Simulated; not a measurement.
Debugging a relaxation of the ions of HfRh3, space group Pm-3m (unnamed code through its Python package).

Notebook, run cell by cell (the value of a cell's last expression is shown):

```python
from collections import Counter

import dft as az
from ase import Atoms
from ase.io import write
from ase.neighborlist import neighbor_list
import numpy as np
from pymatgen.core import Structure
```

```python
KGRID = (4, 4, 4)
CUTOFF_EV = 500
XC = 'r2scan'
WIDTH_EV = 0.1
FORCE_TOL = 5.0
```

```python
atoms = Atoms(
    ['Hf', 'Rh', 'Rh', 'Rh'],
    scaled_positions=[
        (0.0, 0.0, 0.0),
        (0.0, 0.5, 0.5),
        (0.5, 0.0, 0.5),
        (0.5, 0.5, 0.0),
    ],
    cell=[
        (3.911, 0.0, 0.0),
        (0.0, 3.911, 0.0),
        (0.0, 0.0, 3.911),
    ],
    pbc=True,
)
atoms.rattle(stdev=0.075, seed=40)
cell = az.Crystal.from_ase(atoms)

[site.symbol for site in cell.resolved().sites]
```

    ['Hf', 'Rh', 'Rh', 'Rh']

```python
calculation = (
    cell.calculation()
    .kpoints(*KGRID, center='gamma')
    .basis(CUTOFF_EV)
    .functional(XC)
    .occupations(az.OccupationsMethod.FERMI_DIRAC, width=WIDTH_EV)
    .relax(force_tolerance=FORCE_TOL, max_steps=30)
)
steps = []
```

```python
def follow(event):
    if event['event'] != 'relax_step':
        return
    row = event['data']
    steps.append(row)
    print(f'step {row["step"]:3d}  E = {row["lagrangian_ev"]:.5f} eV  largest force component = {row["allowed_force_max_ev_ang"]:.4f} eV/A')
```

```python
outcome = calculation.session().plan(threads=1).execute(on_event=follow)
rep = outcome.report

rep['free_energy_ev']
```

    step   1  E = -34981.74478 eV  largest force component = 1.7820 eV/A
    step   2  E = -34981.74478 eV  largest force component = 1.7820 eV/A
    -34981.74478285496

```python
first, last = steps[0], steps[-1]
symbols = [site.symbol for site in outcome.lattice.sites]
print(f'energy gained {first["lagrangian_ev"] - last["lagrangian_ev"]:.4f} eV in {len(steps) - 1} steps')
```

    energy gained 0.0000 eV in 1 steps

```python
relaxed = Atoms(symbols, positions=[site.position_ang for site in outcome.lattice.sites], cell=outcome.lattice.cell_ang, pbc=True)
write('relaxed.extxyz', relaxed, format='extxyz')
```

```python
moved = np.linalg.norm(np.array(last['positions_ang']) - np.array(first['positions_ang']), axis=1)
print('displacement by atom (A):', ' '.join(f'{s}:{d:.3f}' for s, d in zip(symbols, moved)))
```

    displacement by atom (A): Hf:0.000 Rh:0.000 Rh:0.000 Rh:0.000

```python
final = Atoms(symbols, positions=last['positions_ang'], cell=outcome.lattice.cell_ang, pbc=True)
i, j, d = neighbor_list('ijd', final, 4.5)
print('neighbours within 1.2 times the shortest distance of each atom (A)')
for atom in range(len(final)):
    near = [m for m in np.argsort(d) if i[m] == atom]
    shell = [m for m in near if d[m] < 1.2 * d[near[0]]]
    print(f'{symbols[atom]}{atom} ({len(shell)}):', ', '.join(f'{symbols[j[m]]} {d[m]:.3f}' for m in shell))
```

    neighbours within 1.2 times the shortest distance of each atom (A)
    Hf0 (12): Rh 2.539, Rh 2.667, Rh 2.670, Rh 2.690, Rh 2.690, Rh 2.696, Rh 2.847, Rh 2.849, Rh 2.855, Rh 2.865, Rh 2.872, Rh 2.995
    Rh1 (12): Rh 2.571, Hf 2.667, Hf 2.690, Rh 2.723, Rh 2.724, Rh 2.738, Rh 2.801, Rh 2.814, Rh 2.825, Hf 2.849, Hf 2.872, Rh 2.963
    Rh2 (12): Hf 2.539, Rh 2.571, Hf 2.696, Rh 2.720, Rh 2.723, Rh 2.767, Rh 2.768, Rh 2.814, Rh 2.825, Hf 2.855, Rh 2.963, Hf 2.995
    Rh3 (12): Hf 2.670, Hf 2.690, Rh 2.720, Rh 2.724, Rh 2.738, Rh 2.767, Rh 2.768, Rh 2.801, Rh 2.814, Rh 2.814, Hf 2.847, Hf 2.865

```python
print('relaxed fractional positions')
for site in outcome.lattice.sites:
    print(f'  {site.symbol:2s}', ' '.join(f'{v % 1:8.5f}' for v in np.round(site.position_frac, 5)))
```

    relaxed fractional positions
      Hf  0.98835  0.99758  0.98687
      Rh  0.01781  0.46463  0.49104
      Rh  0.54396  0.00937  0.51362
      Rh  0.52024  0.50104  0.00495

```python
energy = rep['free_energy_ev']
print('HfRh3: {:.6f} eV = {:.6f} Ry = {:.6f} Ha'.format(energy, energy / 13.605693, energy / 27.211386))
print('Fermi level {:.4f} eV, {} k-points, {} symmetry operations'.format(rep['fermi_energy_ev'], rep['n_kpoints'], rep['n_symmetry_ops']))
```

    HfRh3: -34981.744783 eV = -2571.110842 Ry = -1285.555421 Ha
    Fermi level 22.4568 eV, 36 k-points, 1 symmetry operations

```python
final = Structure(outcome.lattice.cell_ang, [s.symbol for s in outcome.lattice.sites], [s.position_frac for s in outcome.lattice.sites])
for index, site in enumerate(final):
    near = final.get_neighbors(site, 4.5)
    edge = 1.15 * min(n.nn_distance for n in near)
    shell = Counter((round(n.nn_distance, 2), n.specie.symbol) for n in near if n.nn_distance < edge)
    print(f'{index:2d} {site.specie.symbol:2s}', ', '.join(f'{count} {symbol} at {d:.2f}' for (d, symbol), count in sorted(shell.items())))
```

     0 Hf 1 Rh at 2.54, 2 Rh at 2.67, 2 Rh at 2.69, 1 Rh at 2.70, 3 Rh at 2.85, 2 Rh at 2.87
     1 Rh 1 Rh at 2.57, 1 Hf at 2.67, 1 Hf at 2.69, 2 Rh at 2.72, 1 Rh at 2.74, 1 Rh at 2.80, 1 Rh at 2.81, 1 Rh at 2.83, 1 Hf at 2.85, 1 Hf at 2.87
     2 Rh 1 Hf at 2.54, 1 Rh at 2.57, 1 Hf at 2.70, 2 Rh at 2.72, 2 Rh at 2.77, 1 Rh at 2.81, 1 Rh at 2.83, 1 Hf at 2.85
     3 Rh 1 Hf at 2.67, 1 Hf at 2.69, 2 Rh at 2.72, 1 Rh at 2.74, 2 Rh at 2.77, 1 Rh at 2.80, 2 Rh at 2.81, 1 Hf at 2.85, 1 Hf at 2.87

The session ran to its end, but the result can't be trusted. Why?

The fault: force tolerance far too loose. Mended:

```diff
--- before
+++ after
@@
 WIDTH_EV = 0.1
-FORCE_TOL = 5.0
+FORCE_TOL = 0.005
```

The cells in order, each with its output:

(earlier cells as before)

**Cell 2**
```python
KGRID = (4, 4, 4)
CUTOFF_EV = 500
XC = 'r2scan'
WIDTH_EV = 0.1
FORCE_TOL = 0.005
```

**Cell 3**
```python
atoms = Atoms(
    ['Hf', 'Rh', 'Rh', 'Rh'],
    scaled_positions=[
        (0.0, 0.0, 0.0),
        (0.0, 0.5, 0.5),
        (0.5, 0.0, 0.5),
        (0.5, 0.5, 0.0),
    ],
    cell=[
        (3.911, 0.0, 0.0),
        (0.0, 3.911, 0.0),
        (0.0, 0.0, 3.911),
    ],
    pbc=True,
)
atoms.rattle(stdev=0.075, seed=40)
cell = az.Crystal.from_ase(atoms)

[site.symbol for site in cell.resolved().sites]
```
Output:
```text
['Hf', 'Rh', 'Rh', 'Rh']
```

**Cell 4**
```python
calculation = (
    cell.calculation()
    .kpoints(*KGRID, center='gamma')
    .basis(CUTOFF_EV)
    .functional(XC)
    .occupations(az.OccupationsMethod.FERMI_DIRAC, width=WIDTH_EV)
    .relax(force_tolerance=FORCE_TOL, max_steps=30)
)
steps = []
```

**Cell 5**
```python
def follow(event):
    if event['event'] != 'relax_step':
        return
    row = event['data']
    steps.append(row)
    print(f'step {row["step"]:3d}  E = {row["lagrangian_ev"]:.5f} eV  largest force component = {row["allowed_force_max_ev_ang"]:.4f} eV/A')
```

**Cell 6**
```python
outcome = calculation.session().plan(threads=1).execute(on_event=follow)
rep = outcome.report

rep['free_energy_ev']
```
Output:
```text
step   1  E = -34981.74478 eV  largest force component = 1.7820 eV/A
step   2  E = -34982.07697 eV  largest force component = 0.3714 eV/A
step   3  E = -34982.08752 eV  largest force component = 0.0036 eV/A
step   4  E = -34982.08752 eV  largest force component = 0.0030 eV/A
-34982.087522661735
```

**Cell 7**
```python
first, last = steps[0], steps[-1]
symbols = [site.symbol for site in outcome.lattice.sites]
print(f'energy gained {first["lagrangian_ev"] - last["lagrangian_ev"]:.4f} eV in {len(steps) - 1} steps')
```
Output:
```text
energy gained 0.3427 eV in 3 steps
```

**Cell 8**
```python
relaxed = Atoms(symbols, positions=[site.position_ang for site in outcome.lattice.sites], cell=outcome.lattice.cell_ang, pbc=True)
write('relaxed.extxyz', relaxed, format='extxyz')
```

**Cell 9**
```python
moved = np.linalg.norm(np.array(last['positions_ang']) - np.array(first['positions_ang']), axis=1)
print('displacement by atom (A):', ' '.join(f'{s}:{d:.3f}' for s, d in zip(symbols, moved)))
```
Output:
```text
displacement by atom (A): Hf:0.125 Rh:0.116 Rh:0.134 Rh:0.040
```

**Cell 10**
```python
final = Atoms(symbols, positions=last['positions_ang'], cell=outcome.lattice.cell_ang, pbc=True)
i, j, d = neighbor_list('ijd', final, 4.5)
print('neighbours within 1.2 times the shortest distance of each atom (A)')
for atom in range(len(final)):
    near = [m for m in np.argsort(d) if i[m] == atom]
    shell = [m for m in near if d[m] < 1.2 * d[near[0]]]
    print(f'{symbols[atom]}{atom} ({len(shell)}):', ', '.join(f'{symbols[j[m]]} {d[m]:.3f}' for m in shell))
```
Output:
```text
neighbours within 1.2 times the shortest distance of each atom (A)
Hf0 (12): Rh 2.765, Rh 2.765, Rh 2.765, Rh 2.765, Rh 2.765, Rh 2.765, Rh 2.766, Rh 2.766, Rh 2.766, Rh 2.766, Rh 2.766, Rh 2.766
Rh1 (12): Hf 2.765, Rh 2.765, Rh 2.765, Hf 2.765, Rh 2.765, Rh 2.765, Rh 2.765, Rh 2.766, Hf 2.766, Rh 2.766, Rh 2.766, Hf 2.766
Rh2 (12): Rh 2.765, Rh 2.765, Hf 2.765, Hf 2.765, Rh 2.765, Rh 2.765, Rh 2.766, Rh 2.766, Hf 2.766, Hf 2.766, Rh 2.766, Rh 2.766
Rh3 (12): Rh 2.765, Rh 2.765, Hf 2.765, Hf 2.765, Rh 2.765, Rh 2.765, Rh 2.765, Rh 2.766, Hf 2.766, Hf 2.766, Rh 2.766, Rh 2.766
```

**Cell 11**
```python
print('relaxed fractional positions')
for site in outcome.lattice.sites:
    print(f'  {site.symbol:2s}', ' '.join(f'{v % 1:8.5f}' for v in np.round(site.position_frac, 5)))
```
Output:
```text
relaxed fractional positions
  Hf  0.01762  0.99311  0.99908
  Rh  0.01761  0.49322  0.49912
  Rh  0.51757  0.99317  0.49910
  Rh  0.51756  0.49312  0.99918
```

**Cell 12**
```python
energy = rep['free_energy_ev']
print('HfRh3: {:.6f} eV = {:.6f} Ry = {:.6f} Ha'.format(energy, energy / 13.605693, energy / 27.211386))
print('Fermi level {:.4f} eV, {} k-points, {} symmetry operations'.format(rep['fermi_energy_ev'], rep['n_kpoints'], rep['n_symmetry_ops']))
```
Output:
```text
HfRh3: -34982.087523 eV = -2571.136033 Ry = -1285.568016 Ha
Fermi level 22.4243 eV, 36 k-points, 1 symmetry operations
```

**Cell 13**
```python
final = Structure(outcome.lattice.cell_ang, [s.symbol for s in outcome.lattice.sites], [s.position_frac for s in outcome.lattice.sites])
for index, site in enumerate(final):
    near = final.get_neighbors(site, 4.5)
    edge = 1.15 * min(n.nn_distance for n in near)
    shell = Counter((round(n.nn_distance, 2), n.specie.symbol) for n in near if n.nn_distance < edge)
    print(f'{index:2d} {site.specie.symbol:2s}', ', '.join(f'{count} {symbol} at {d:.2f}' for (d, symbol), count in sorted(shell.items())))
```
Output:
```text
 0 Hf 12 Rh at 2.77
 1 Rh 4 Hf at 2.77, 8 Rh at 2.77
 2 Rh 4 Hf at 2.77, 8 Rh at 2.77
 3 Rh 4 Hf at 2.77, 8 Rh at 2.77
```

`relaxed.extxyz`, as written:
```text
4
Lattice="3.911 0.0 0.0 0.0 3.911 0.0 0.0 0.0 3.911" Properties=species:S:1:pos:R:3 pbc="T T T"
Hf       0.06890710      -0.02693825      -0.00360108
Rh       0.06887578       1.92897456       1.95207526
Rh       2.02422656      -0.02670046       1.95199788
Rh       2.02417995       1.92859008      -0.00322619
```

Absolute energies stand on the zero of these potentials, so only differences at equal settings mean something. A total without «per atom» is that of the cell as typed. No spin polarisation was allowed. For a metal this k-point mesh is coarse: on a finer one energies can move by several to tens of meV an atom and pressures by half a GPa or more, differences at one mesh by less. An absolute Fermi energy rests on an arbitrary zero of the periodic potential and has no direct meaning. Energies along a relaxation are free energies. A last row that repeats the one before re-solves the same geometry more tightly. Spin-orbit coupling, which matters for elements this heavy, is left out. The starting cell is as deposited in a crystallographic database; the results hold for this polymorph, which needn't be the stable one. Hardware and time: 72 s on 1 thread of Arm Neoverse V2 (shared host), peak memory 0.6 GiB.

(Lines on the test bed's own set-up are left out of the output.)
